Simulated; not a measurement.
**HgF2: band masses and rigid-band transport — the program, plane waves and PAW**

Space group Fm-3m (No. 225), 3 atoms in the cell of the first input below: a = 3.917 Å, b = 3.917 Å, c = 3.917 Å, α = 60.00°, β = 60.00°, γ = 60.00°.

The structure is a measured one, not always of the ambient phase, taken without relaxation (pressure -0.1 GPa with this functional, without spin–orbit coupling). Functional: PBEsol.

Spin–orbit coupling is left out. Kohn–Sham gap between the band edges found on a fine mesh: 0.80 eV.

Levels at points 0.012 Å⁻¹ about the band edges give the masses:

```yaml
crystal:
  lattice:
    - [0.0, 2.7700007385, 2.7700007385]
    - [2.7700007385, 0.0, 2.7700007385]
    - [2.7700007385, 2.7700007385, 0.0]
  atoms:
    - { symbol: Hg, position: [0.0, 0.0, 0.0] }
    - { symbol: F, position: [0.25, 0.25, 0.25] }
    - { symbol: F, position: [0.75, 0.75, 0.75] }
basis:
  ecutwfc: 420
  ecutrho_ratio: 4
kpoints:
  mp_grid: { grid: [10, 10, 10] }
hamiltonian:
  xc: pbesol
scf:
  occupations: { method: gaussian, width: 0.05 }
output:
  forces: true
  stress: true
  eigenvalues: true
  eigenstates:
    kpoints:
      - [0.0, 0.0, 0.0]
      - [0.0, 0.005290312, 0.005290312]
      - [0.0, -0.005290312, -0.005290312]
      - [0.005290312, 0.0, 0.005290312]
      - [-0.005290312, 0.0, -0.005290312]
      - [0.005290312, 0.005290312, 0.0]
      - [-0.005290312, -0.005290312, 0.0]
      - [0.003740815, 0.003740815, 0.007481631]
      - [-0.003740815, -0.003740815, -0.007481631]
      - [0.003740815, 0.007481631, 0.003740815]
      - [-0.003740815, -0.007481631, -0.003740815]
      - [0.007481631, 0.003740815, 0.003740815]
      - [-0.007481631, -0.003740815, -0.003740815]
      - [0.006108726, 0.006108726, 0.006108726]
      - [-0.006108726, -0.006108726, -0.006108726]
      - [0.0, 0.0, 0.0]
      - [0.0, 0.005290312, 0.005290312]
      - [0.0, -0.005290312, -0.005290312]
      - [0.005290312, 0.0, 0.005290312]
      - [-0.005290312, 0.0, -0.005290312]
      - [0.005290312, 0.005290312, 0.0]
      - [-0.005290312, -0.005290312, 0.0]
      - [0.003740815, 0.003740815, 0.007481631]
      - [-0.003740815, -0.003740815, -0.007481631]
      - [0.003740815, 0.007481631, 0.003740815]
      - [-0.003740815, -0.007481631, -0.003740815]
      - [0.007481631, 0.003740815, 0.003740815]
      - [-0.007481631, -0.003740815, -0.003740815]
      - [0.006108726, 0.006108726, 0.006108726]
      - [-0.006108726, -0.006108726, -0.006108726]
    de_dk: true
    e_range: [-1.001131216267, 0.9977186913861]
```

```bash
dft run input.yaml --threads 4 --pin off --max-ram 9216MiB --backend cpu --events-out ev --progress --plain --runs-dir out
```

Time: 1.5 s on 4 threads of Intel(R) Xeon(R) Platinum 8259CL CPU @ 2.50GHz (Skylake/Cascade Lake), on a shared host, peak memory 0.39 GiB.

Edges at k = (0.000, 0.000, 0.000) and (0.000, 0.000, 0.000); masses in electron masses along fixed Cartesian directions (which need not be the axes of a valley), negative for hole-like bands, for at most the three nearest levels of the same spin at these k-points, within 0.3 eV:

```
      edge  band  from the edge (meV)  degeneracy       x       y       z     111
   valence     1                    0           3    -3.5    -3.5    -3.5    -4.4
   valence     2                    0           3  -2.093  -2.093  -2.093    -4.4
   valence     3                    0           3  -2.093  -2.093  -2.093  -1.262
conduction     1                    0           1   0.267   0.267   0.267   0.266
```

These curvatures agree with the slopes at the same points. They hold at the edge alone, and further out the bands need not be parabolic. Degenerate bands can be warped: each is named by its order in energy along a direction and has no mass tensor of its own.

The states of the whole zone with their velocity products:

```yaml
crystal:
  lattice:
    - [0.0, 2.7700007385, 2.7700007385]
    - [2.7700007385, 0.0, 2.7700007385]
    - [2.7700007385, 2.7700007385, 0.0]
  atoms:
    - { symbol: Hg, position: [0.0, 0.0, 0.0] }
    - { symbol: F, position: [0.25, 0.25, 0.25] }
    - { symbol: F, position: [0.75, 0.75, 0.75] }
basis:
  ecutwfc: 420
  ecutrho_ratio: 4
kpoints:
  mp_grid: { grid: [10, 10, 10] }
hamiltonian:
  xc: pbesol
scf:
  occupations: { method: gaussian, width: 0.05 }
output:
  forces: true
  stress: true
  eigenvalues: true
  states_by_energy: { minimum_broadening: 0.05 }
```

```bash
dft run input.yaml --threads 4 --pin off --max-ram 9216MiB --backend cpu --events-out ev --progress --plain --runs-dir out
```

Time: 2.7 min on 4 threads of Intel(R) Xeon(R) Platinum 8259CL CPU @ 2.50GHz (Skylake/Cascade Lake), with other jobs on the host, peak memory 1.3 GiB.

From that table, at a constant relaxation time τ with Fermi–Dirac weights and rigid bands:

| T (K) | doping (cm⁻³) | μ − E_F (eV) | σ_xx/τ (10²⁰/Ω m s) | S_xx (μV/K) | Lorenz (10⁻⁸ V²/K²) | ħω_p,xx (eV) |
| --- | --- | --- | --- | --- | --- | --- |
| 600 | n 1e19 | 0.412 | 0.0096 | -225 | 1.91 | 0.217 |
| 600 | p 1e19 | -0.097 | 0.000541 | 734 | 2.03 | 0.051 |
| 600 | n 1e20 | 0.656 | 0.0874 | -77 | 2.22 | 0.654 |
| 600 | p 1e20 | -0.216 | 0.00539 | 538 | 1.63 | 0.162 |
| 600 | n 1e21 | 1.400 | 0.607 | -21 | 2.42 | 1.723 |
| 600 | p 1e21 | -0.338 | 0.0528 | 343 | 1.61 | 0.508 |
| 900 | n 1e19 | 0.362 | 0.00966 | -270 | 2.22 | 0.217 |
| 900 | p 1e19 | 0.115 | 0.000945 | 124 | 44.64 | 0.068 |
| 900 | n 1e20 | 0.640 | 0.0855 | -110 | 2.10 | 0.647 |
| 900 | p 1e20 | -0.060 | 0.00452 | 574 | 3.27 | 0.149 |
| 900 | n 1e21 | 1.394 | 0.604 | -32 | 2.40 | 1.719 |
| 900 | p 1e21 | -0.241 | 0.0442 | 392 | 1.40 | 0.465 |

Task: Which of the dopings listed at 600 K has the largest power factor S²σ/τ along x?

Result: n 1e19: 0.49, p 1e19: 0.29, n 1e20: 0.52, p 1e20: 1.6, n 1e21: 0.28, p 1e21: 6.2 (10¹¹ W/m K² s), so p 1e21 cm⁻³, if τ is the same for all.

Task: What conductivity mass along x follows from the plasma energy at 1e19 electrons per cm³ and 600 K, and how does it compare with the band-edge mass?

Result: (ħω_p)² = ħ² n e²/(ε0 m) gives m = 0.293, against 0.267 at the edge: the two agree within a tenth.

Caveats: a Lorenz number over 3 comes from carriers at unlike energies: both signs excited across the gap, or a second valley or band; melting, decomposition and changes of phase at these temperatures weren't checked; no scattering is computed, and the gap isn't corrected; no spin-orbit coupling, which matters for these elements.

The band edges are strongly asymmetric: a light, nearly isotropic electron band lies above heavy, warped hole bands. This fits a conduction minimum of mainly Hg 6s character, whose diffuse orbitals overlap well, and a valence top of compact F 2p orbitals, probably mixed with Hg 5d. The heavy, degenerate valence bands supply many states near the edge, so the Seebeck coefficient stays at 343 μV/K even at p 1e21 and 600 K, which outweighs the poorer hole conductivity in the power factor.

The Seebeck coefficient falls in magnitude with doping in every series except p-type at 900 K, where the 1e19 row breaks the order. There, thermally excited electrons, though a minority, carry much of the current because they are so light, and cancel most of the hole thermopower. A wider gap, as expected beyond a semilocal functional, would weaken this cancellation. The p-type advantage presupposes band-like holes, whereas holes in ionic fluorides often self-trap, a possibility that rigid bands on a fixed lattice cannot test.
